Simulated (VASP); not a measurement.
Crystal: LiTaO3.

```xyz
10
Lattice="2.5770 1.4878 4.5943 -2.5770 1.4878 4.5943 0.0000 -2.9757 4.5943" Properties=species:S:1:pos:R:3 pbc="T T T"
Li    0.0000    0.0000    3.8703
Li    0.0000    0.0000   10.7618
Ta    0.0000    0.0000    0.0124
Ta    0.0000    0.0000    6.9039
O    -0.6299   -1.4430    5.5564
O     1.5647    0.1760    5.5564
O    -0.9348    1.2670    5.5564
O    -1.6422   -0.2208    7.8536
O     0.6299    1.5326    7.8536
O     1.0123   -1.3118    7.8536
```

| Item | Value |
| --- | --- |
| Program | VASP 6.6.1 |
| Task | relaxation of cell and atoms |
| Functional | PBE |
| Dispersion | D3(BJ) |
| Potentials or basis | VASP PAW PBE potentials, release 64 (Li_sv, Ta_pv, O) |
| Cutoff | 600 eV |
| k mesh | 6 × 6 × 6 |
| Occupations | gaussian, width 0.03 eV |
| Spin | no spin polarisation |

At the start: pressure 2.3 GPa; volume 10.57 Å³/atom.

Q: Where does the relaxation end?

A: Over 17 steps the energy falls by 2.6 meV/atom and the volume is 10.54 Å³/atom (-0.3 %); space group R3c (No. 161, to 0.05 Å).

The path:
| step | energy change (eV) | largest force (eV/Å) | pressure (GPa) | volume (Å³) |
| --- | --- | --- | --- | --- |
| 1 | 0.0000 | 0.2884 | 2.27 | 105.69 |
| 2 | 0.0090 | 0.2246 | -4.11 | 108.00 |
| 3 | -0.0135 | 0.0963 | -0.59 | 106.68 |
| 4 | -0.0180 | 0.0833 | -0.37 | 106.34 |
| 5 | -0.0224 | 0.1020 | 0.39 | 105.33 |
| 6 | -0.0226 | 0.0789 | 0.26 | 105.50 |
| 7 | -0.0244 | 0.0499 | -0.29 | 105.62 |
| 8 | -0.0244 | 0.0479 | -0.33 | 105.63 |
| 9 | -0.0243 | 0.0626 | 0.52 | 105.24 |
| 10 | -0.0248 | 0.0303 | 0.08 | 105.44 |
| 11 | -0.0251 | 0.0206 | 0.02 | 105.43 |
| 12 | -0.0252 | 0.0237 | -0.04 | 105.42 |
| 13 | -0.0253 | 0.0198 | 0.09 | 105.35 |
| 14 | -0.0253 | 0.0181 | 0.16 | 105.31 |
| 15 | -0.0254 | 0.0151 | 0.06 | 105.35 |
| 16 | -0.0255 | 0.0149 | -0.07 | 105.40 |
| 17 | -0.0255 | 0.0093 | -0.04 | 105.40 |

Final structure:
```yaml
crystal:
  lattice:
    - [2.56972, 1.48363, 4.60754]
    - [-2.56972, 1.48363, 4.60754]
    - [0.00000, -2.96726, 4.60754]
  atoms:
    - { symbol: Li, position: [0.28255, 0.28255, 0.28255] }
    - { symbol: Li, position: [0.78255, 0.78255, 0.78255] }
    - { symbol: Ta, position: [0.99981, 0.99981, 0.99981] }
    - { symbol: Ta, position: [0.49981, 0.49981, 0.49981] }
    - { symbol: O, position: [0.11334, 0.36980, 0.72559] }
    - { symbol: O, position: [0.72559, 0.11334, 0.36980] }
    - { symbol: O, position: [0.36980, 0.72559, 0.11334] }
    - { symbol: O, position: [0.22559, 0.86980, 0.61334] }
    - { symbol: O, position: [0.86980, 0.61334, 0.22559] }
    - { symbol: O, position: [0.61334, 0.22559, 0.86980] }
```

Caveat: the cutoff is under 1.25 times the usual one of these potentials, so pressure, stress and relaxed cells hold a basis-set (Pulay) error.

Run time: the PBE+D3(BJ) cell relaxation behind this (10 atoms in its input) needed 7 min on 4 MPI ranks of Intel Xeon Platinum 8259CL (Skylake/Cascade Lake). Launch command: `mpirun -np 4 vasp_std > vasp.out`. The host was shared with other jobs.
